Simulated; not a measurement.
Simulated. Plane-wave DFT: an element X is put into a periodic supercell of the crystal below and the atoms relax. X is one of the candidates, and is told by the neutral defect's formation energy over the elements (uncorrected), its moments where the run had spin, and its relaxed neighbours, eight at most.

```
cell
1.0
    -3.3225    3.3225    3.0075
     3.3225   -3.3225    3.0075
     3.3225    3.3225   -3.0075
Hf Si O
2 2 8
Direct
  0.0000 0.0000 0.0000
  0.7500 0.2500 0.5000
  0.2500 0.7500 0.5000
  0.5000 0.5000 0.0000
  0.1347 0.3189 0.8158
  0.0689 0.7531 0.6842
  0.0689 0.3847 0.3158
  0.5031 0.3189 0.1842
  0.6811 0.4969 0.8158
  0.6153 0.9311 0.6842
  0.2469 0.9311 0.3158
  0.6811 0.8653 0.1842
```

- host atoms in supercell: 36
- functional: PBE
- wave cutoff: 420 eV
- k mesh: 2, 2, 2
- k shift: 0, 0, 0 mesh steps
- gaussian smearing: 0.02 eV
- start displacement: 0 angstrom
- electrons started on: no chosen atoms
- candidate elements: P, Cl, Fe, Se, Nb, Pb
- found formation energy: 7.649 eV
- found largest move from host sites: 0.483 angstrom

```csv
supercell vector,supercell times a (host cell vectors),supercell times b (host cell vectors),supercell times c (host cell vectors)
A,-1,0,-1
B,0,1,1
C,2,1,0
```

| change element | change kind | change place a (host cell vectors) | change place b (host cell vectors) | change place c (host cell vectors) |
| --- | --- | --- | --- | --- |
| X | on O | 1.1347 | 1.3189 | -0.1842 |

```tsv
found neighbour element	found neighbour distance (angstrom)
Si	2.076
Hf	2.354
O	2.567
Hf	2.576
O	2.718
O	2.868
O	2.868
O	2.986
```

Which element is X?

Se.

Caveats: the atoms kept the symmetry of the start, so a distorted state could lie lower; the supercell is small.

Run times: 5 timed runs behind this (inputs of 12 to 36 atoms) needed 5.1 to 58 s of wall time each (median 11 s), on 8 threads of Arm Neoverse V1. Among them: PBE single point (36 atoms), 5.1 s; PBE cell relaxation (2 runs, 12 atoms), 6.7 to 13 s each; PBE relaxation (36 atoms), 58 s. Launch command: `dft run input.yaml --threads 8 --pin off --max-ram 16384MiB --backend cpu --events-out ev --progress --plain --runs-dir out`. Each time covers all that its run computed. The machines were shared with other jobs. The program was a development build.
